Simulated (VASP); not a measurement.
# Relaxation with set parts of the cell free: EDIFFG in 8 series

VASP 6.6.1, relaxation with set parts of the cell free. Wanted: in-plane lengths a, b within 0.2 %.

For each material the setting was tightened step by step while the others stayed fixed. A value counts as enough if it and every tighter one keep the quantity within half of the tolerance of the tightest run.

| Material | Functional | EDIFFG |
|---|---|---|
| P (sheet) | RPBE | -0.01 |
| MgI₂ (sheet) | LDA | -0.01 |
| InSe (sheet) | PBE | -0.02 |
| C (sheet) | PBE | -0.02 |
| Ge (sheet) | PBE | -0.02 |
| P (sheet) | PBE | -0.02 |
| Bi₂Se₃ (sheet) | PBE | -0.02 |
| MgI₂ (sheet) | PBE | -0.02 |

Cost: 8 timed runs behind this (inputs of 2 to 5 atoms) took 18 to 64 min of wall time each (median 32 min), on 4 to 8 MPI ranks of various Intel Xeon processors. The hosts were shared with other jobs.
